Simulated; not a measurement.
Runs of the program on MgO2. Symmetry: Pa-3, No. 205, cubic system. Conventional cell: a = 4.829 Å, b = 4.829 Å, c = 4.829 Å, α = 90.00°, β = 90.00°, γ = 90.00°. Mg (site symmetry -3) is surrounded by 6 O at 2.07 Å. O (site symmetry 3) has 1 O at 1.50 Å as nearest neighbours. The cell is a database's computed one.

| task | level | potentials or basis | cell | cutoff (eV) | smearing | points for each segment of the path | gap on the mesh (eV) | pressure (GPa) | relaxed volume (Å³/atom) | largest force (eV/Å) |
| --- | --- | --- | --- | --- | --- | --- | --- | --- | --- | --- |
| single point | PBE | built-in PAW | as given | 420 | gaussian 0.015 eV | - | 3.98 | 5.6 | - | 0.08 |
| relaxation of cell and atoms | BLYP+D4 | built-in PAW | relaxed | 420 | fermi-dirac 0.05 eV | - | 3.85 | 0.0 | (a) | - |
| relaxation of cell and atoms | PBE | built-in PAW | relaxed | 420 | fermi-dirac 0.05 eV | - | (b) | 0.0 | 9.77 | - |
| relaxation of cell and atoms | PBE+D4 | built-in PAW | relaxed | 420 | fermi-dirac 0.05 eV | - | 3.92 | 0.0 | 9.60 | - |
| single point | PBE | built-in PAW | as given | 350 | fermi-dirac 0.05 eV | - | 3.99 | 5.5 | - | 0.12 |
| band structure | PBE | JTH PAW | as given | 1380 | fermi-dirac 0.05 eV | 10 | 3.97 | 5.6 | - | 0.15 |
| band structure | PBE | built-in PAW | as given | 420 | fermi-dirac 0.05 eV | 10 | 3.98 | 5.6 | - | 0.08 |
| relaxation of cell and atoms | RPBE+D3(BJ) | built-in PAW | relaxed | 420 | fermi-dirac 0.05 eV | - | 4.24 | 0.0 | 8.99 | - |
| single point | PBE | built-in PAW | as given | 420 | gaussian 0.011 eV | - | 3.98 | 5.6 | - | 0.08 |

Alike in all rows: no spin polarisation; k mesh 6 × 6 × 6.

Question: Fill in the values left out.

Answer: (a) 9.62; (b) 3.87.

Caveats: the plane-wave basis is chosen anew once the cell has moved, so the energies of steps on either side of that aren't comparable (some runs); the PAW data sets come from PBE, with cores solved anew for the run's functional, which leaves a small shift of forces and pressure (some runs); the pressure holds a Pulay correction of +8.2 GPa for the finite cutoff (some runs); the cutoff lies under the one recommended for these potentials (some runs).

A k mesh can miss the band edges.

Wall-clock times with 12 atoms in the input: PBE single point (3 runs), 0.68 to 2.3 s each on 2 to 4 threads; PBE cell relaxation, 4.3 s on 4 threads; RPBE+D3(BJ) cell relaxation, 7.7 s on 4 threads; PBE band structure (2 runs), 2 to 28 s each on 2 to 4 threads; PBE+D4 cell relaxation, 15 s on 2 threads; BLYP+D4 cell relaxation, 20 s on 4 threads. They ran on various AMD EPYC, Arm Neoverse and Intel Xeon processors. Launch command of the longest: `dft run input.yaml --threads 2 --pin off --max-ram 5120MiB --backend cpu --events-out ev --progress --plain --runs-dir out`. This isn't a like-for-like benchmark. The hosts were shared, and the program was a development build.
